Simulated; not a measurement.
# EuMn2As2 (P-3m1): relaxation of cell and atoms with PBEsol+D3(BJ)

Aim: the relaxation of cell and atoms of EuMn2As2 with PBEsol+D3(BJ).

Program: an electronic-structure code. These are calculated values, not measurements. Logs are shortened: lines on timing, memory, paths and dates and some standing lists are left out, and cuts for length are marked.

## Step 1: The structure

The structure is trigonal, space group P-3m1 (No. 164). Conventional cell: a = 4.287 Å, b = 4.287 Å, c = 7.225 Å, α = 90.00°, β = 90.00°, γ = 120.00°. Eu (site symmetry -3m) is surrounded by 6 As at 3.11 Å. As (site symmetry 3m) is surrounded by 4 Mn at 2.60 to 2.62 Å. Mn (site symmetry 3m) is surrounded by 4 As at 2.60 to 2.62 Å.

## Step 2: Relaxation of cell and atoms, PBEsol+D3(BJ), collinear spin, ferromagnetic start

File input.yaml:

```yaml
crystal:
  lattice:
    - [4.287, 0.0, 0.0]
    - [-2.1435, 3.712650906, 0.0]
    - [0.0, 0.0, 7.225]
  atoms:
    - { symbol: Eu, position: [0.0, 0.0, 0.0], spin: 7.0 }
    - { symbol: As, position: [0.6666666667, 0.3333333333, 0.74] }
    - { symbol: As, position: [0.3333333333, 0.6666666667, 0.26] }
    - { symbol: Mn, position: [0.6666666667, 0.3333333333, 0.38], spin: 4.0 }
    - { symbol: Mn, position: [0.3333333333, 0.6666666667, 0.62], spin: 4.0 }
hamiltonian:
  xc: pbesol
  pseudopotentials: { kind: paw }
  dispersion: d3bj
magnetization:
  spin_polarized: true
kpoints:
  mp_grid: { grid: [7, 7, 4] }
scf:
  occupations: { method: fermi_dirac, width: 0.05 }
output:
  forces: true
  stress: true
relax:
  f_tol: 0.01
  max_steps: 40
  cell: { stress_tol: 0.05 }
```

Potentials or basis: built-in PAW.

Started as:

```sh
> dft run input.yaml --threads 2 --pin off --max-ram 5632MiB --backend cpu --events-out ev --progress --plain --runs-dir out
```

Standard output:

```text
Warning: RAYON_NUM_THREADS=2 ignored (pool sized by the plan → 2); use --threads N
Engine: dft, x86_64-unknown-linux-gnu
Pseudopotentials: kind: paw
Pseudopotential: Eu, paw, valence charge 17, recommended cutoff 420 eV (normal), Eu.paw
Pseudopotential: As, paw, valence charge 15, recommended cutoff 420 eV (normal), As.paw
Pseudopotential: Mn, paw, valence charge 15, recommended cutoff 420 eV (normal), Mn.paw
Functional definition: PBEsol
  exchange = pbesol_x
  correlation = pbesol_c
Crystal: 5 atoms, lattice volume = 114.994 Å³
Basis set: ecut = 420 eV, 2251 PW (Γ), exchange–correlation on 60×60×100 points (8 copies of the dense FFT grid, shifted against one another)
Bands: 56, of which v1, the nominal top of the filled ones, is band 39 counted from 1 (38 counted from 0)
Symmetry: 12 space group operations
Space group: P-3m1 (ITA 164), of the structure as read, at distance tolerance 4.9e-5 Å
Magnetic group: BNS 164.85 (UNI 1315), of the structure as read, at distance tolerance 4.9e-5 Å
k-points: 28 of 196
Non-local potential: Eu, projectors of the file, l = 0: 3, l = 1: 2, l = 2: 2, l = 3: 3
Non-local potential: As, projectors of the file, l = 0: 2, l = 1: 2, l = 2: 3, l = 3: 1
Non-local potential: Mn, projectors of the file, l = 0: 3, l = 1: 2, l = 2: 3, l = 3: 1
PAW form: soft (Blöchl's): semilocal exchange-correlation on the pseudo side does not see the compensation charge
PAW frozen core: Eu, regenerated for the run's functional, and the local potential with it (the file was generated under x = pbe(κ = 0.804, μ = 0.2195149727645171), c = pbe(β = 0.06672455060314922))
PAW frozen core: As, regenerated for the run's functional, and the local potential with it (the file was generated under x = pbe(κ = 0.804, μ = 0.2195149727645171), c = pbe(β = 0.06672455060314922))
PAW frozen core: Mn, regenerated for the run's functional, and the local potential with it (the file was generated under x = pbe(κ = 0.804, μ = 0.2195149727645171), c = pbe(β = 0.06672455060314922))
PAW one-centre angular grid: Eu, 590 points (default); XC on 64 Gauss nodes
PAW one-centre angular grid: As, 590 points (default); XC on 64 Gauss nodes
PAW one-centre angular grid: Mn, 590 points (default); XC on 64 Gauss nodes
Initial density: superposition of atomic densities (chi_scale 0.1, normalization cell)
Starting moments: Σ|m| = 15 μB on 3 of 5 sites
Initial wavefunctions: pseudopotential atomic-orbital guess
Functional: x = pbesol(κ = 0.804, μ = 0.12345679012345678), c = pbesol(β = 0.046)
iter 1 solved again at ethr=1.31e-3 eV; its pass at ethr=3.10e-3 eV (dr2=1.01e0 eV) is discarded
SCF iter   1: F=—  HF=-26030.441875 eV  |F-HF|=—  |Δ(HF+E_count)|=         —  Δρ=2.70e-2 (↑2.70e-2 ↓2.13e-2)  dr2=1.01e0  dr2_m=4.55e-1  M=15.153 μB ∫|m|=15.312 μB  β_m=0.30  ethr=1.31e-3  ⟨swp⟩=1.3  Hψ=14086  notcnv=0
Mixer restart at iter 1: flushing history
preconditioner: auto → Kerker (q_TF=auto, 2.552 Å⁻¹)  [metal: Δε(μ)=0.012 eV  Ē_g=9.180 eV  σ=0.050 eV  W_gap=0.06  n_scr=34 (ndim 8)  ℏωp=21.6 eV  f_vac=0.002  D(μ)=9.63/eV (n_scr^D=122)]
spin=Collinear: Kerker preconditioning applied to the charge; magnetization (m = ρ↑ − ρ↓) channel mixes plain (no charge-response kernel on spin).
SCF iter   2: F=—  HF=-26030.778398 eV  |F-HF|=—  |Δ(HF+E_count)|=   3.37e-1  Δρ=2.04e-2 (↑2.04e-2 ↓1.45e-2)  dr2=5.53e-1  dr2_m=2.30e-1  M=15.168 μB ∫|m|=15.338 μB  β_m=0.58  ethr=1.31e-3  ⟨swp⟩=2.5  Hψ=4526  notcnv=0
SCF iter   3: F=—  HF=-26031.510165 eV  |F-HF|=—  |Δ(HF+E_count)|=   7.32e-1  Δρ=9.98e-3 (↑9.98e-3 ↓4.41e-3)  dr2=1.60e-1  dr2_m=3.07e-2  M=15.214 μB ∫|m|=15.428 μB  β_m=0.60  ethr=7.18e-4  ⟨swp⟩=2.6  Hψ=5870  notcnv=0  defer=61
SCF iter   4: F=—  HF=-26031.653548 eV  |F-HF|=—  |Δ(HF+E_count)|=         —  Δρ=4.99e-3 (↑4.99e-3 ↓4.50e-3)  dr2=6.30e-2  dr2_m=1.46e-2  M=15.168 μB ∫|m|=15.416 μB  β_m=0.60  ethr=2.08e-4  ⟨swp⟩=2.9  Hψ=6024  notcnv=0  defer=153
Mixer restart at iter 4: flushing history
SCF iter   5: F=—  HF=-26031.667894 eV  |F-HF|=—  |Δ(HF+E_count)|=         —  Δρ=3.55e-3 (↑3.55e-3 ↓1.71e-3)  dr2=3.47e-2  dr2_m=2.63e-3  M=15.243 μB ∫|m|=15.486 μB  β_m=0.60  ethr=8.18e-5  ⟨swp⟩=2.0  Hψ=4307  notcnv=0  defer=153
Mixer restart at iter 5: flushing history
SCF iter   6: F=—  HF=-26031.682822 eV  |F-HF|=—  |Δ(HF+E_count)|=   1.49e-2  Δρ=2.40e-3 (↑2.40e-3 ↓1.16e-3)  dr2=2.08e-2  dr2_m=9.30e-4  M=15.271 μB ∫|m|=15.518 μB  β_m=0.71  ethr=4.51e-5  ⟨swp⟩=2.0  Hψ=5049  notcnv=0  defer=168
SCF iter   7: F=—  HF=-26031.695578 eV  |F-HF|=—  |Δ(HF+E_count)|=   1.28e-2  Δρ=9.63e-4 (↑9.63e-4 ↓9.16e-4)  dr2=8.44e-3  dr2_m=1.64e-4  M=15.332 μB ∫|m|=15.584 μB  β_m=0.90  ethr=2.70e-5  ⟨swp⟩=2.3  Hψ=5784  notcnv=0  defer=168
SCF iter   8: F=—  HF=-26031.695681 eV  |F-HF|=—  |Δ(HF+E_count)|=   1.03e-4  Δρ=1.33e-3 (↑1.33e-3 ↓4.15e-4)  dr2=2.13e-3  dr2_m=3.18e-4  M=15.351 μB ∫|m|=15.602 μB  β_m=0.78  ethr=1.10e-5  ⟨swp⟩=2.1  Hψ=5913  notcnv=0  defer=175
SCF iter   9: F=—  HF=-26031.695096 eV  |F-HF|=—  |Δ(HF+E_count)|=   5.85e-4  Δρ=4.28e-4 (↑1.96e-4 ↓4.28e-4)  dr2=2.72e-4  dr2_m=6.70e-5  M=15.344 μB ∫|m|=15.596 μB  β_m=0.89  ethr=2.77e-6  ⟨swp⟩=2.0  Hψ=5806  notcnv=0  defer=174
[... 176 lines left out ...]
SCF iter   7: F=—  HF=-26032.559601 eV  |F-HF|=—  |Δ(HF+E_count)|=   1.53e-2  Δρ=1.17e-2 (↑5.71e-3 ↓1.17e-2)  dr2=2.43e-2  dr2_m=6.00e-2  M=2.644 μB ∫|m|=11.442 μB  β_m=0.72  ethr=5.10e-6  ⟨swp⟩=3.0  Hψ=6615  notcnv=0  defer=315
SCF iter   8: F=—  HF=-26032.542694 eV  |F-HF|=—  |Δ(HF+E_count)|=   1.69e-2  Δρ=7.01e-4 (↑4.29e-4 ↓7.01e-4)  dr2=7.97e-4  dr2_m=9.72e-5  M=2.641 μB ∫|m|=11.477 μB  β_m=0.67  ethr=5.10e-6  ⟨swp⟩=2.5  Hψ=6452  notcnv=0  defer=319
SCF iter   9: F=—  HF=-26032.543097 eV  |F-HF|=—  |Δ(HF+E_count)|=         —  Δρ=5.99e-4 (↑1.82e-4 ↓5.99e-4)  dr2=6.50e-4  dr2_m=4.24e-5  M=2.637 μB ∫|m|=11.477 μB  ethr=1.03e-6  ⟨swp⟩=2.0  Hψ=3911  notcnv=0  defer=313
Mixer restart at iter 9: flushing history
SCF iter  10: F=—  HF=-26032.598560 eV  |F-HF|=—  |Δ(HF+E_count)|=         —  Δρ=3.97e-5 (↑3.97e-5 ↓2.62e-5)  dr2=5.20e-6  dr2_m=1.39e-7  M=10.913 μB ∫|m|=11.407 μB  β_m=0.67  ethr=4.58e-10  ⟨swp⟩=3.0  Hψ=7997  notcnv=0
SCF iter  11: F=—  HF=-26032.598565 eV  |F-HF|=—  |Δ(HF+E_count)|=   5.17e-6  Δρ=3.00e-5 (↑3.00e-5 ↓2.75e-5)  dr2=2.14e-6  dr2_m=3.96e-7  M=10.913 μB ∫|m|=11.407 μB  β_m=0.65  ethr=4.58e-10  ⟨swp⟩=2.0  Hψ=5719  notcnv=0
SCF iter  12: F=—  HF=-26032.598567 eV  |F-HF|=—  |Δ(HF+E_count)|=   1.68e-6  Δρ=2.51e-5 (↑8.66e-6 ↓2.51e-5)  dr2=2.38e-6  dr2_m=1.16e-7  M=10.913 μB ∫|m|=11.407 μB  β_m=0.82  ethr=4.58e-10  ⟨swp⟩=2.4  Hψ=4899  notcnv=0
SCF iter  13: F=—  HF=-26032.598568 eV  |F-HF|=—  |Δ(HF+E_count)|=   1.62e-6  Δρ=1.74e-5 (↑1.38e-5 ↓1.74e-5)  dr2=1.12e-6  dr2_m=1.19e-7  M=10.913 μB ∫|m|=11.406 μB  β_m=0.91  ethr=4.58e-10  ⟨swp⟩=2.0  Hψ=5166  notcnv=0
SCF iter  14: F=—  HF=-26032.598569 eV  |F-HF|=—  |Δ(HF+E_count)|=   1.87e-7  Δρ=8.43e-6 (↑8.43e-6 ↓7.82e-6)  dr2=2.53e-7  dr2_m=3.94e-8  M=10.912 μB ∫|m|=11.406 μB  β_m=0.88  ethr=4.58e-10  ⟨swp⟩=2.0  Hψ=4850  notcnv=0
SCF iter  15: F=—  HF=-26032.598569 eV  |F-HF|=—  |Δ(HF+E_count)|=   3.88e-9  Δρ=8.54e-6 (↑8.54e-6 ↓2.69e-6)  dr2=1.18e-7  dr2_m=9.12e-9  M=10.912 μB ∫|m|=11.406 μB  β_m=0.68  ethr=3.29e-10  ⟨swp⟩=2.0  Hψ=5106  notcnv=0
SCF iter  16: F=—  HF=-26032.598569 eV  |F-HF|=—  |Δ(HF+E_count)|=   2.04e-8  Δρ=2.93e-6 (↑2.93e-6 ↓1.33e-6)  dr2=7.04e-9  dr2_m=2.43e-9  M=10.912 μB ∫|m|=11.406 μB  β_m=0.84  ethr=1.53e-10  ⟨swp⟩=2.0  Hψ=5076  notcnv=0
SCF iter  17: F=—  HF=-26032.598569 eV  |F-HF|=—  |Δ(HF+E_count)|=   3.27e-8  Δρ=3.06e-6 (↑3.06e-6 ↓3.75e-7)  dr2=7.32e-9  dr2_m=1.89e-9  M=10.912 μB ∫|m|=11.406 μB  β_m=0.92  ethr=9.14e-12  ⟨swp⟩=2.0  Hψ=5253  notcnv=0
SCF iter  18: F=—  HF=-26032.598569 eV  |F-HF|=—  |Δ(HF+E_count)|=   8.27e-9  Δρ=2.19e-6 (↑2.19e-6 ↓2.62e-7)  dr2=4.40e-9  dr2_m=9.60e-10  M=10.912 μB ∫|m|=11.406 μB  β_m=0.96  ethr=9.14e-12  ⟨swp⟩=2.0  Hψ=4094  notcnv=0
SCF iter  19: F=—  HF=-26032.598569 eV  |F-HF|=—  |Δ(HF+E_count)|=   5.85e-9  Δρ=6.94e-7 (↑6.94e-7 ↓2.37e-7)  dr2=1.03e-9  dr2_m=9.06e-11  M=10.912 μB ∫|m|=11.406 μB  β_m=0.89  ethr=5.71e-12  ⟨swp⟩=2.0  Hψ=4847  notcnv=0
SCF iter  20: F=—  HF=-26032.598569 eV  |F-HF|=—  |Δ(HF+E_count)|=  6.18e-10  Δρ=2.52e-7 (↑2.52e-7 ↓6.43e-8)  dr2=8.43e-11  dr2_m=1.21e-11  M=10.912 μB ∫|m|=11.406 μB  β_m=0.94  ethr=1.34e-12  ⟨swp⟩=2.0  Hψ=4847  notcnv=0
SCF iter  21: F=—  HF=-26032.598569 eV  |F-HF|=—  |Δ(HF+E_count)|=  2.91e-11  Δρ=4.44e-8 (↑3.73e-8 ↓4.44e-8)  dr2=8.58e-12  dr2_m=3.72e-13  M=10.912 μB ∫|m|=11.406 μB  β_m=0.97  ethr=1.00e-12  ⟨swp⟩=2.0  Hψ=4062  notcnv=0
SCF iter  22: F=—  HF=-26032.598569 eV  |F-HF|=—  |Δ(HF+E_count)|=  1.46e-11  Δρ=2.13e-8 (↑2.13e-8 ↓1.22e-8)  dr2=1.16e-12  dr2_m=2.20e-14  M=10.912 μB ∫|m|=11.406 μB  β_m=0.99  ethr=1.00e-12  ⟨swp⟩=1.0  Hψ=3136  notcnv=0
SCF iter  23: F=-26032.598569 eV  HF=-26032.598569 eV  |F-HF|=1.46e-11  |Δ(HF+E_count)|=    0.00e0  Δρ=1.20e-7 (↑1.20e-7 ↓2.11e-8)  dr2=1.93e-11  dr2_m=2.64e-12  M=10.912 μB ∫|m|=11.406 μB  ethr=1.00e-12  ⟨swp⟩=2.5  Hψ=8805  notcnv=0
SCF 9 converged in 23 iterations: F = -26032.598569 eV  dr2 = 1.93e-11
relax step   9: F+E_penalty+E_count = -26032.59856861 eV  Δ(F+E_penalty+E_count) = +5.634e-3 eV  max|allowed force component| = 2.797e-4 eV/Å  Δτ_max = 0.0000 Å  P = -0.041 GPa  Ω = 88.269 Å³  stress off target by 4.33e-2 GPa  SCF on the basis re-selected at this cell (its energy is not comparable with the rows above)  (23 SCF iters)
basis re-selected at this cell: Δ(F+E_penalty+E_count) = +5.634e-3 eV, ΔP = -0.038 GPa vs the last step (what re-selecting the basis moved, of the pressure what is left beyond the Pulay correction that the steps carried, after the strain that the cell walked since its last selection, with what the two solves' SCF thresholds leave and, on support functions, any second-order correction that the steps lacked; it is no measure of the basis error at this ecutwfc). The dense FFT grid was sized anew with the basis: this SCF ran on 27×27×48 points, the steps before it on 30×30×50, so part of this shift can come from that change (see relax.cell in the input reference). This SCF's stress stands 4.33e-2 GPa from its target on what of the cell is left free (relax.cell.stress_tol is 5.00e-2 GPa) and its largest allowed force component is 2.80e-4 eV/Å (relax.f_tol is 1.00e-2 eV/Å): within both
SCF converged after 23 iterations
Magnetization: 10.9124 μB (43.9562 up, 33.0438 down)
Absolute magnetization: 11.3974 μB (∫|ρ↑−ρ↓|, with the PAW one-centre terms)
Spin contamination: 0.1272 ħ² per cell (⟨S²⟩ above its minimum at these occupations)
Per-site moments (μB) at R_I (Å): [(6.533430695387879, 1.196671912031039), (-0.08422025447907054, 0.9677430026551184), (-0.0842202544790697, 0.9677430026551181), (2.0199455626949714, 0.9677430026551184), (2.0199455626949705, 0.9677430026551181)]
Free energy (F): -26032.598569 eV
Harris-Foulkes:  -26032.598569 eV  (|F-HF|=1.46e-11)
Internal energy: -26032.565250 eV  (E = F + TS)
E sigma→0 (E₀):  -26032.581909 eV
Entropy (-TS):   -0.033318 eV (-6.664 meV/atom)
Fermi energy:    14.447833 eV
--- Per-component energies (eV) ---
  E_band       = -776.057992
  E_kinetic    = 1190.400788
  E_local      = -9205.955759  (includes V_loc(G=0)·N_el)
  E_nonlocal   = -387.598898
  E_hartree    = 4321.188001
  E_xc         = -568.527725
  E_vxc        = -663.534863  (∫ρ·V_xc dr)
  E_paw        = -12409.374266  (= ΣΔE_a)
  E_vpaw       = -351.745199  (= ΣTr[D̂ρ^β])
  E_aug_tail   = -0.000006  (compensation charges beyond the density's cutoff)
  E_ewald      = -8973.531517
  E_disp       = -2.024857  (pairwise vdW)
  E_core_change = 2.858989  (= ΣΔE_core)
  E_smearing   = -0.033318  (= −TS)
  E_closure    = -0.000000  (closes the sum)
  Σ components = -26032.598569   (vs F -26032.598569, Δ=0.00e0)
--- Forces (eV/Å), atoms counted from 1 ---
  atom   1  Eu     0.00000000     0.00000000     0.00000000
  atom   2  As    -0.00000000    -0.00000000     0.00019829
  atom   3  As    -0.00000000     0.00000000    -0.00019829
  atom   4  Mn     0.00000000    -0.00000000    -0.00027973
  atom   5  Mn     0.00000000     0.00000000     0.00027973
  max |Σ_I F_I| component: 2.31e-18 eV/Å
--- Stress (GPa, compression-positive) ---
       -0.043347       0.000000      -0.000000
        0.000000      -0.043347       0.000000
        0.000000       0.000000      -0.034927
  P = ⅓ Tr σ = -0.0405 GPa (-0.405 kbar)
--- Relaxed structure (8 steps of the walk, 8 accepted, 1 SCFs on fresh bases) ---
  F+E_penalty+E_count = -26032.59856861 eV   max|allowed force component| = 2.797e-4 eV/Å   (the final SCF, on the basis selected at the relaxed cell)
  cell:  # Å, volume = 88.2693 Å³
    - [3.8463424104587713, -1.8216634474780313e-33, -4.735271288655333e-17]
    - [-1.9231712052293857, 3.3310302391107682, 2.3676356443276663e-17]
    - [-7.98048403560645e-17, 9.150686204800316e-33, 6.889425309407075]
  atoms:
    - { symbol: Eu, position: [-4.833219513889853e-35, 1.698899446122044e-34, 4.8020027016659033e-20] }
    - { symbol: As, position: [0.6666666666666666, 0.3333333333333333, 0.7290518412195627] }
    - { symbol: As, position: [0.3333333333333333, 0.6666666666666666, 0.27094815878043754] }
    - { symbol: Mn, position: [0.6666666666666666, 0.3333333333333333, 0.3885236349558396] }
    - { symbol: Mn, position: [0.3333333333333333, 0.6666666666666666, 0.6114763650441606] }
```

Wall time 2.6 min (2 threads of AMD EPYC 7R13 (Zen 3), shared host); peak memory 0.82 GiB.

Results:

```yaml
Free_energy: -26032.5986 eV
Relaxed_volume: 17.65 Å³/atom
Relaxed_cell: a = 3.846 Å, b = 3.846 Å, c = 6.889 Å, α = 90.00°, β = 90.00°, γ = 120.00°
Space_group_after_relaxing_to_0.05_Å: P-3m1 (No. 164)
Energy_gained_by_relaxing: 180.0 meV/atom
Ionic_steps: 9
Pressure_after_relaxing: 0.0 GPa
Net_moment: 10.91 μB per cell
Absolute_moment: 11.40 μB per cell
Site_moments: Eu +6.53; As -0.08; Mn +2.02 μB
```

The path:
```
step  energy change (eV)  largest force (eV/Å)  volume (Å³)
   1              0.0000                0.2695       114.99
   2             -0.3899                1.1100        99.19
   3             -0.7831                0.8701        85.17
   4             -0.8706                0.5512        88.06
   5             -0.9020                0.1337        88.19
   6             -0.9051                0.0407        88.29
   7             -0.9056                0.0050        88.23
   8             -0.9056                0.0002        88.27
   9             -0.9000                0.0003        88.27
```

Final structure:
```cif
data_structure
_symmetry_space_group_name_H-M 'P 1'
_symmetry_Int_Tables_number 1
_cell_length_a 3.8463
_cell_length_b 3.8463
_cell_length_c 6.8894
_cell_angle_alpha 90.000
_cell_angle_beta 90.000
_cell_angle_gamma 120.000
_cell_volume 88.27
loop_
_atom_site_label
_atom_site_type_symbol
_atom_site_fract_x
_atom_site_fract_y
_atom_site_fract_z
_atom_site_occupancy
Eu1 Eu 0.00000 0.00000 0.00000 1
As1 As 0.66667 0.33333 0.72905 1
As2 As 0.33333 0.66667 0.27095 1
Mn1 Mn 0.66667 0.33333 0.38852 1
Mn2 Mn 0.33333 0.66667 0.61148 1
```

Caveat: the volume moved by over 15 %; the plane-wave basis is chosen anew once the cell has moved, so the energies of steps on either side of that aren't comparable; spin-orbit coupling is left out, which moves the levels of the heavy elements; the volume moved by -23 % from the deposited cell, more than functionals usually miss; without U or exact exchange the f levels are misplaced, which can shift volumes; only a ferromagnetic start was run, and an antiferromagnetic order may lie lower in energy; the PAW data sets come from PBE, with cores solved anew for the run's functional, which leaves a small shift of forces and pressure. The state reached can hang on the start; a lower one may exist.
